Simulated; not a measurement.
Runs of the program on Ti2AlC. It takes space group P6_3/mmc (No. 194, hexagonal). Conventional cell: a = 3.057 Å, b = 3.057 Å, c = 13.686 Å, α = 90.00°, β = 90.00°, γ = 120.00°. Ti (site symmetry 3m) is surrounded by 3 C at 2.11 Å. Around Al (site symmetry -6m2) lie 6 Ti at 2.88 Å and 6 Al at 3.06 Å. C (site symmetry -3m) is surrounded by 6 Ti at 2.11 Å. The cell comes from a database or a generator and needn't be the stable form of this composition.

```tsv
level	U	hubbard projectors	double counting	gap on the mesh (eV)	pressure (GPa)	largest force (eV/Å)
PBEsol+U	Ti d U = 1 eV	ortho-atomic (the default)	fll (the default)	none	-2.4	0.26
PBEsol+U	Ti d U = 5 eV	ortho-atomic (the default)	fll (the default)	none	1.5	0.22
PBEsol+U	Ti d U = 3 eV	ortho-atomic (the default)	fll (the default)	none	-0.6	0.05
PBEsol+U	Ti d U = 8 eV	ortho-atomic (the default)	fll (the default)	none	(b)	1.00
PBEsol+U	Ti d U = 6 eV	ortho-atomic (the default)	fll (the default)	none	2.7	(a)
PBEsol+U	Ti d U = 4 eV	ortho-atomic (the default)	fll (the default)	none	(d)	(c)
PBEsol+U	Ti d U = 2 eV	ortho-atomic (the default)	fll (the default)	none	-1.5	0.16
PBEsol	-	-	-	none	-3.3	0.35
```

Alike in all rows: task projected density of states; potentials or basis built-in PAW; no spin polarisation; cell as given; k mesh 10 × 10 × 2; cutoff (eV) 420; smearing fermi-dirac 0.05 eV.

Problem. Estimate the missing entries.

Solution. (a) 0.41; (b) 6.0; (c) 0.08; (d) 0.4.

Caveats: the PAW data sets come from PBE, with cores solved anew for the run's functional, which leaves a small shift of forces and pressure; the density of states is complete only up to the lowest level of the last band computed; U without spin polarisation on a metal has little footing (some runs); the U is typed as a test and isn't derived for this compound (some runs).

A gap of «none» marks a metal or a gap under the smearing width.

Cost: 8 timed runs behind this (inputs of 8 atoms) needed 7.2 to 10 s of wall time each (median 9 s), on 4 threads of Arm Neoverse V1. Launch command: `dft run input.yaml --threads 4 --pin off --max-ram 11264MiB --backend cpu --events-out ev --progress --plain --runs-dir out`. The hosts were shared, and the program was a development build.
